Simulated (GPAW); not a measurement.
Here is a GPAW 26.7.0 calculation.

The input run.py:

```python
from ase import Atoms
from ase.dft.bandgap import bandgap
from ase.io import write
from ase.units import GPa
from gpaw import GPAW, PW, setup_paths

setup_paths.insert(0, '.')

atoms = Atoms(['Fe'],
              cell=[[-1.443, 1.443, 1.443],
                    [1.443, -1.443, 1.443],
                    [1.443, 1.443, -1.443]],
              scaled_positions=[[0.0, 0.0, 0.0]],
              pbc=True)
atoms.set_initial_magnetic_moments([4.0])

calc = GPAW(mode=PW(450),
            xc='LDA',
            kpts={'size': (10, 10, 10), 'gamma': True},
            occupations={'name': 'fermi-dirac', 'width': 0.05},
            nbands=12,
            maxiter=120,
            txt='gpaw.txt')
atoms.calc = calc
energy = atoms.get_potential_energy()
forces = atoms.get_forces()
stress = atoms.get_stress()
calc.write('gs.gpw')
write('result.traj', atoms)
print(f'Energy: {energy:.6f} eV')
print('Forces (eV/A):')
print(forces.round(4))
print('Stress (GPa):', (stress / GPa).round(3))
print('Moments:', calc.get_magnetic_moments().round(3))
print('Fermi level:', round(calc.get_fermi_level(), 4), 'eV')
print(f'Gap: {bandgap(calc)[0]:.4f} eV, direct: {bandgap(calc, direct=True)[0]:.4f} eV')
```

Potentials or basis: PAW data sets generated in the run's folder for this functional, pw.

Command:

```console
$ gpaw-setup -f LDA Fe
$ OMP_NUM_THREADS=1 python run.py
```

Q: Estimate the site moments.

A: Fe +2.16 μB.

Q: Predict the pressure.

A: -29.9 GPa.

Q: What does it give for the net moment?

A: 2.14 μB per cell.

Q: Estimate the band gap on the k mesh.

A: None (metal or under the smearing width).

Caveat: the cutoff is short for stress and forces, so pressures can be off by a GPa or more; the pressure on the cell as given is tens of GPa.

A run of the LDA single point behind this took 7.3 s on one thread of Intel Xeon 6975P-C (Granite Rapids). The host was shared, so the time is rough.
